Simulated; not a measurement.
Crystal: PtSe2 (Sudovikovite).

```
Pt Se
1.0
     3.72400    0.00000    0.00000
    -1.86200    3.22508    0.00000
     0.00000    0.00000    5.06200
Pt Se
1 2
Cartesian
  0.0000 0.0000 0.0000
  1.8620 1.0750 3.7965
  0.0000 2.1501 1.2655
```

Base run:

```yaml
Program: an electronic-structure code
Functional: PBEsol
Potentials_or_basis: all-electron LAPW, scalar-relativistic
Cutoff: 292 eV (chosen from the basis error)
Basis_error_allowed: 0.002 eV/atom
k_mesh: 8 × 8 × 5
Occupations: fermi-dirac, width 0.05 eV
Spin: no spin polarisation
```

Its results: pressure 2.1 GPa; largest force 0.337 eV/Å.

Question: After a change of settings the same cell gave: pressure 4.9 GPa; largest force 0.373 eV/Å. Which change was it?
A. functional from PBEsol to LDA
B. functional from PBEsol to PBE
C. functional from PBEsol to r2SCAN

Answer: C.

Run times: 4 timed runs behind this (inputs of 3 atoms) needed 24 to 32 s of wall time each, on 2 threads of Arm Neoverse V2. The hosts were shared with other jobs. The program was a development build.
